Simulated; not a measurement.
A plane-wave DFT run (scalar-relativistic PAW potentials unless the input names others): input and command.

```yaml
crystal:
  lattice:
    - [0.0, 2.7534005734, 2.7534005734]
    - [2.7534005734, 0.0, 2.7534005734]
    - [2.7534005734, 2.7534005734, 0.0]
  atoms:
    - { symbol: Al, position: [0.0, 0.0, 0.0] }
    - { symbol: P, position: [0.75, 0.75, 0.75] }
basis:
  ecutwfc: 420
kpoints:
  mp_grid: { grid: [10, 10, 10] }
hamiltonian:
  xc: pbe
scf:
  occupations: { method: gaussian, width: 0.05 }
  max_iter: 2
output:
  forces: true
  eigenvalues: true
  stress: true
```

```bash
dft run input.yaml --threads 1 --pin off --max-ram 2560MiB --backend cpu --events-out ev --progress --plain --runs-dir out
```

Abridged log:
```
Basis set: ecut = 420 eV, 869 PW (Γ), exchange–correlation on 54×54×54 points (8 copies of the dense FFT grid, shifted against one another)
Bands: 8, of which v1, the nominal top of the filled ones, is band 4 counted from 1 (3 counted from 0)
Symmetry: 24 space group operations
k-points: 47 of 1000 (time reversal used)
SCF iter   1: F=—  HF=-1294.444313 eV  |F-HF|=—  |Δ(HF+E_count)|=         —  Δρ=1.39e-3  dr2=1.44e-3  ethr=1.77e-3  ⟨swp⟩=4.7  Hψ=6156  notcnv=0
SCF iter   2: F=—  HF=-1294.444056 eV  |F-HF|=—  |Δ(HF+E_count)|=   2.56e-4  Δρ=4.49e-4  dr2=6.64e-5  ethr=1.80e-5  ⟨swp⟩=3.7  Hψ=2566  notcnv=0
```

**Question.** What should be changed?

**Answer.** The fault is too few SCF iterations (scf.max_iter: not typed → 2, the first being the value of the sound run). Setting it back cures it. The log, from which this was withheld above, says: «Error: did not converge after 2 iterations: dr2 = 6.64e-5 (threshold 1.00e-7), under the density mixer `msr1`, which `scf.mixing.algorithm: auto` chose by the deck's other keys (type `scf.mixing.algorithm: msr1` to keep it); raise `scf.max_iter`, which need not help a stalled SCF, or adjust the mixing (`scf.mixing`) or, under a smearing, its width (`scf.occupations.width` …» The run stopped without converging. A reference run from the same start on usual settings converged with pressure 0.04 GPa, largest force 0.000 eV/Å, gap on the mesh 1.63 eV.

It took 1.3 s on 1 thread of Arm Neoverse V2, on a shared host, peak memory 0.25 GiB.